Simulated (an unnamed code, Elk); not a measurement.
Core levels of HoS

```yaml
crystal:
  lattice:
    - [0.00000, 2.73050, 2.73050]
    - [2.73050, 0.00000, 2.73050]
    - [2.73050, 2.73050, 0.00000]
  atoms:
    - { symbol: Ho, position: [0.00000, 0.00000, 0.00000] }
    - { symbol: S, position: [0.50000, 0.50000, 0.50000] }
```

Atom numbers follow the list: Ho1, S2.

The geometry is COD entry 1538010, unchecked; take it as a test cell.

Semilocal functionals without a Hubbard term describe localised f shells poorly; where the shell is localised, the real material differs.

Runs of this kind can end on a higher state of the open shell or of the magnetic order, so this needn't be the ground state of the method.

Theory: DFT, PBE, all-electron APW+lo, Dirac cores, scalar-relativistic bands in Elk 11.2.3 with local patches.

The runs use a Γ-centred 9×9×9 k mesh, Fermi–Dirac smearing of 0.0272 eV, R·Kmax = 8 on the mean sphere radius, lmax = 10, spin-polarised from start moments Ho1 up, ending with a cell moment of 3.36 μB; Elk's stock basis has no local orbital for empty d or f shells, so empty levels can lie too high; the unnamed code's LAPW agrees with Elk's plain run of this crystal in finding no gap and within 0.2 μB a magnetic atom in the moment (where the two part, Elk's levels and gaps are left out).

Levels are Kohn–Sham eigenvalues in eV below the Fermi level. Cores are solved by the Dirac equation on point nuclei, without Breit or QED terms; the bands are scalar-relativistic. These are initial-state values: measured binding energies are usually larger (except deep s levels of the heaviest atoms), while splittings and shifts carry over better.

Ho1 (sphere radius 2.66 bohr, 65.11 e inside): 1s 55436.1, 2s 9266.6, 2p1/2 8818.8, 2p3/2 7961.8, 3s 2069.2, 3p1/2 1873.46, 3p3/2 1694.47, 3d3/2 1359.28, 3d5/2 1320.18, 4s 407.92, 4p1/2 330.21, 4p3/2 289.99, 4d3/2 162.12, 4d5/2 154.81

(1) List the core levels of S2.

(2) What are the spin–orbit splittings of the core shells of S2?

Answers

(1) 1s 2400.4, 2s 206.60, 2p1/2 152.21, 2p3/2 150.95.

(2) 2p 1.3 eV.

Wall-clock times with 2 atoms in the input: unnamed code, 6.2 min on one thread of Arm Neoverse V2. The times give a sense of scale. Some hosts were shared, so the times are rough. The unnamed code was a development build.
